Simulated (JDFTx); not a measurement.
Crystal: ScAl.

```
CELL_PARAMETERS angstrom
3.37035 0.00000 0.00000
0.00000 3.37035 0.00000
0.00000 0.00000 3.37035
ATOMIC_POSITIONS crystal
Sc 0.50000 0.50000 0.50000
Al 0.00000 0.00000 0.00000
```

The cell comes from a database or a generator and needn't be the stable form of this composition.

| Quantity | Value |
| --- | --- |
| Program | JDFTx 1.7.0 (patched build) |
| Task | single point |
| Functional | PBE |
| Potentials or basis | PseudoDojo-SR-PBE-0.5-standard |
| Cutoff | 1061 eV |
| Density cutoff | 8490 eV |
| k mesh | 8 × 8 × 8 |
| Occupations | fermi-dirac, width 0.05 eV |
| Spin | no spin polarisation |

On this cell: pressure 0.5 GPa; largest force zero by symmetry; band gap on the k mesh none (metal or under the smearing width).

The same run follows on a disturbed copy (atoms moved at random, drawn with an rms of 0.05 Å):

```
Sc Al
1.0
     3.37035    0.00000    0.00000
     0.00000    3.37035    0.00000
     0.00000    0.00000    3.37035
Sc Al
1 1
Cartesian
  1.7209 1.7063 1.6769
  0.0852 -0.0014 -0.0350
```

Q: What changes?

A: The energy (extrapolated to zero smearing) moves by +4.6 meV/atom; pressure 0.6 GPa; largest force 0.302 eV/Å; band gap on the k mesh none (metal or under the smearing width).

Forces on the atoms (eV/Å):
```
Sc   0.247 -0.112 -0.133
Al  -0.247  0.113  0.134
```

Stress tensor (GPa, compression positive):
```
 0.59 -0.06 -0.07
-0.06  0.62  0.03
-0.07  0.03  0.61
```

Caveats: the empty levels aren't tightly converged (some runs).

Timing: of two timed runs behind this (PBE single point; inputs of 2 atoms), the shorter took 62 s of wall time and the longer 7.8 min, on one thread of Arm Neoverse V1. Launch command: `jdftx -c 1 -i ScAl.in -o ScAl.out`. The hosts were shared with other jobs.
